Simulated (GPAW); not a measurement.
Runs of GPAW 26.7.0 on MoPt. Symmetry: P-6m2, No. 187, hexagonal system. The conventional cell has a = 2.821 Å, b = 2.821 Å, c = 4.527 Å, α = 90.00°, β = 90.00°, γ = 120.00°. Around Pt (site symmetry -6m2) lie 6 Mo at 2.79 Å and 6 Pt at 2.82 Å. Mo (site symmetry -6m2) has 6 Pt at 2.79 Å and 6 Mo at 2.82 Å as nearest neighbours. The cell comes from a database or a generator and needn't be the stable form of this composition.

```csv
task,level,potentials or basis,cell,k mesh,smearing,optimizer,fmax,max steps,convergence,band path,gap on the mesh (eV),pressure (GPa),relaxed volume (Å³/atom)
relaxation of cell and atoms,PBEsol+D4,"PAW data sets generated in the run's folder for this functional, pw",relaxed,8 × 8 × 4,fermi-dirac 0.05 eV,BFGS,0.02 eV/Å,60,density=1e-05 forces=0.0001,-,none,-0.1,14.75
relaxation of cell and atoms,PBEsol+D3,"PAW data sets generated in the run's folder for this functional, pw",relaxed,8 × 8 × 4,fermi-dirac 0.05 eV,BFGS,0.02 eV/Å,60,density=1e-05 forces=0.0001,-,none,-0.1,14.61
single point,PBEsol,"PAW data sets generated in the run's folder for this functional, pw",as given,11 × 11 × 6,fermi-dirac 0.05 eV,-,-,-,-,-,none,-11.2,-
band structure,PBEsol,"PAW data sets generated in the run's folder for this functional, pw",as given,9 × 9 × 5,fermi-dirac 0.05 eV,-,-,-,-,"GMKGALHA,LM,KH",-,-11.0,-
band structure,LDA,"the program's PAW data sets (release 1.2.1) made for this functional, pw",as given,9 × 9 × 5,fermi-dirac 0.05 eV,-,-,-,-,"GMKGALHA,LM,KH",-,(b),-
relaxation of cell and atoms,PBEsol,"PAW data sets generated in the run's folder for this functional, pw",relaxed,8 × 8 × 4,fermi-dirac 0.05 eV,BFGS,0.02 eV/Å,60,density=1e-05 forces=0.0001,-,none,0.1,(a)
single point,PBEsol,"PAW data sets generated in the run's folder for this functional, pw",as given,11 × 11 × 6,gaussian 0.02 eV,-,-,-,-,-,none,-11.2,-
```

Alike in all rows: no spin polarisation; cutoff (eV) 600.

Task: Estimate the missing entries.

Result: (a) 14.95; (b) -16.4.

Caveats: the real-space grid changes only in steps as the cell moves (some runs); pairwise dispersion overbinds metals, which lowers pressure and volume (some runs).

A k mesh can miss the band edges, and the runs leave out spin-orbit coupling on Mo, Pt.

A gap of «none» marks a metal or a gap under the smearing width.

Not every run made on this cell is shown here.

Wall times with 2 atoms in the input: LDA band structure, 29 s; PBEsol band structure, 35 s; PBEsol single point (2 runs), 34 to 53 s each; PBEsol cell relaxation, 86 s; PBEsol+D3 cell relaxation, 99 s; PBEsol+D4 cell relaxation, 2.2 min. They ran on one thread of Arm Neoverse V1 or Arm Neoverse V2. The times give a sense of scale, and aren't a controlled comparison. The hosts were shared, so the times are rough.
